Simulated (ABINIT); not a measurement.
In2Te3, 5 atoms in the cell. Symmetry: Imm2, No. 44, orthorhombic system. Conventional cell: a = 4.474 Å, b = 13.414 Å, c = 6.449 Å, α = 90.00°, β = 90.00°, γ = 90.00°. Te (site symmetry m) is surrounded by 3 In at 2.86 to 2.89 Å. Around Te (site symmetry mm2) lie 2 In at 2.76 Å. Around In (site symmetry m) lie 4 Te at 2.76 to 2.89 Å. The cell is a database's computed one.

| Property | Result |
| --- | --- |
| Program | ABINIT 10.8.3 (patched build) |
| Task | single point |
| Functional | PBE |
| Potentials or basis | JTH PAW PBE v2.0 |
| Cutoff | 599 eV |
| k mesh | 7 × 7 × 7 |
| Occupations | fermi-dirac, width 0.05 eV |
| Spin | no spin polarisation |
| Fine-grid cutoff | 1197.3 eV |

Potentials or basis: JTH PAW PBE v2.0.

The run is started by

```bash
$ abinit run.abi > log 2>&1
```

Hardware: 1 thread of AMD EPYC 7R43 64-Core Processor (Zen 3), with other jobs on the host.

Question: How long does it take, and how much memory?

Answer: Run time: 15 min on 1 thread of AMD EPYC 7R43 64-Core Processor (Zen 3), on a shared host, peak memory 0.61 GiB. Counts: scf iterations 14, mpi ranks 1, k points 64, bands 27, plane waves 6463.
